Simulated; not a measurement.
(001) slab cut from the bulk of Ga$_{2}$AsP, 15 Å of vacuum:

```yaml
crystal:
  lattice:
    - [3.92216, 0.00000, 0.00000]
    - [-1.96108, 3.39669, 0.00000]
    - [0.00000, 0.00000, 25.36973]
  atoms:
    - { symbol: Ga, position: [0.66667, 0.33333, 0.29563] }
    - { symbol: P, position: [0.00000, 0.00000, 0.32523] }
    - { symbol: Ga, position: [0.00000, 0.00000, 0.41809] }
    - { symbol: As, position: [0.33333, 0.66667, 0.45176] }
    - { symbol: Ga, position: [0.33333, 0.66667, 0.54824] }
    - { symbol: P, position: [0.66667, 0.33333, 0.57784] }
    - { symbol: Ga, position: [0.66667, 0.33333, 0.67070] }
    - { symbol: As, position: [0.00000, 0.00000, 0.70437] }
```

Method: DFT PBEsol, scalar-relativistic, plane waves, PAW. Cutoff 420 eV; k points 9×9×1 on the computed 8-atom cell (Γ-centred); Gaussian smearing, width 0.05 eV; no spin polarisation. The cell repeats along c with a dipole correction in the vacuum.

This base run converges in 14 iterations with a largest force of 0.677 eV/Å and a work function of 5.94 eV on the top face.

One setting at a time is then changed, some of them on purpose to poor values; changes count from the base run, energies are extrapolated to zero smearing, γ keeps the base's bulk energy, atoms stay where they are, a change of functional drops any dispersion correction, and risky runs are capped at 50 to 100 iterations.

(1) What happens with k mesh 1×9×1?

(2) What happens with mixing β = 0.02?

(3) What happens with functional LDA?

(4) What happens with functional PBE?

(5) What happens with at most 2 SCF iterations?

## Answers

(1) It converges in 11 iterations; ΔE (meV/atom) +1259.9, Δγ (J/m²) +6.061, Δφ top (eV) -0.18, largest force (eV/Å) 1.221, largest change of a force (eV/Å) 0.987.

(2) It converges in 16 iterations; ΔE (meV/atom) 0.0, Δγ (J/m²) 0.000, Δφ top (eV) 0.00, largest force (eV/Å) 0.677, largest change of a force (eV/Å) 0.000.

(3) It converges in 13 iterations; Δφ top (eV) +0.16, largest force (eV/Å) 0.630, largest change of a force (eV/Å) 0.187.

(4) It converges in 14 iterations; Δφ top (eV) -0.05, largest force (eV/Å) 0.723, largest change of a force (eV/Å) 0.239.

(5) It doesn't converge (2 iterations).

Cost: 10 runs of about 3.9 core-minutes in all, on Arm Neoverse V2 (shared hosts).